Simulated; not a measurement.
**Question.** Write an input for a single-point calculation of NaNiO2 with PBE+U (U_eff = 6.2 eV on Ni 3d) (scalar-relativistic), a cutoff of 420 eV (density cutoff 4 times that), a Γ-centred 6×6×3 mesh and Gaussian smearing of 0.05 eV, with collinear spin, starting moments 0.00, 3.00, 0.00, 0.00 μB on the atoms in order. Forces, stress and eigenvalues are wanted, and also Löwdin populations, the open shells' occupation matrices. The structure:
```
Na Ni O
1.0
     2.6738538856   -1.4347508655    0.0000000000
     2.6738538856    1.4347508655    0.0000000000
    -1.9641639016    0.0000000000    5.2533954766
Na Ni O
1 1 2
Direct
  0.5000000000 0.5000000000 0.5000000000
  0.0000000000 0.0000000000 0.0000000000
  0.2780000000 0.2780000000 0.7950000000
  0.7220000000 0.7220000000 0.2050000000
```

**Answer.** 
```yaml
crystal:
  lattice:
    - [2.6738538856, -1.4347508655, 0.0]
    - [2.6738538856, 1.4347508655, 0.0]
    - [-1.9641639016, 0.0, 5.2533954766]
  atoms:
    - { symbol: Na, position: [0.5, 0.5, 0.5] }
    - { symbol: Ni, position: [0.0, 0.0, 0.0], spin: 3.0 }
    - { symbol: O, position: [0.278, 0.278, 0.795] }
    - { symbol: O, position: [0.722, 0.722, 0.205] }
basis:
  ecutwfc: 420
  ecutrho_ratio: 4
kpoints:
  mp_grid: { grid: [6, 6, 3] }
hamiltonian:
  xc: pbe
  hubbard: { sites: [{ species: Ni, l: d, u_eff: 6.2 }] }
scf:
  occupations: { method: gaussian, width: 0.05 }
output:
  forces: true
  stress: true
  eigenvalues: true
  populations: true
  hubbard: { sites: [{ species: Ni, l: d }] }
magnetization:
  spin_polarized: true
```

Launched as:
```sh
dft run input.yaml --threads 4 --pin off --max-ram 7168MiB --backend cpu --events-out ev --progress --plain --runs-dir out
```

Run as written, it has 39 valence electrons, 775 plane waves at Γ, 4 symmetry operations and 34 irreducible k-points; it took 19 SCF iterations in all. Cost: 4.1 s on 4 threads of Arm Neoverse V2, with other jobs on the host, peak memory 0.52 GiB.

The chain of runs began from a cell as deposited in COD, expanded in volume.
